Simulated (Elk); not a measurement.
## AlAs: equation of state with LDA

Crystal: AlAs.

```xyz
2
Lattice="0.0000 2.6485 2.6485 2.6485 0.0000 2.6485 2.6485 2.6485 0.0000" Properties=species:S:1:pos:R:3 pbc="T T T"
As    0.0000    0.0000    0.0000
Al    2.6485    2.6485    2.6485
```

Measurements of this composition are mostly on another form, of space group No. 216.

- Program: Elk 11.2.3 (patched build)
- Task: equation of state
- Functional: LDA
- Potentials or basis: APW+lo converged
- rgkmax: 10
- k mesh: 9 × 9 × 9
- Occupations: fermi-dirac, width 0.05 eV
- Spin: no spin polarisation

* Equilibrium volume: 17.65 Å³/atom
* Bulk modulus: 92 GPa
* Pressure derivative of the bulk modulus: 4.7

Energy against volume, from the lowest point:
```tsv
volume (Å³/atom)	energy (meV/atom)
17.462	0.09
17.834	0.00
18.206	4.18
18.577	12.14
18.949	23.46
19.320	37.75
19.692	54.68
```

All runs of the series together: 5.2 min on 2 threads of Intel(R) Xeon(R) Platinum 8259CL CPU @ 2.50GHz (Skylake/Cascade Lake) (shared host).
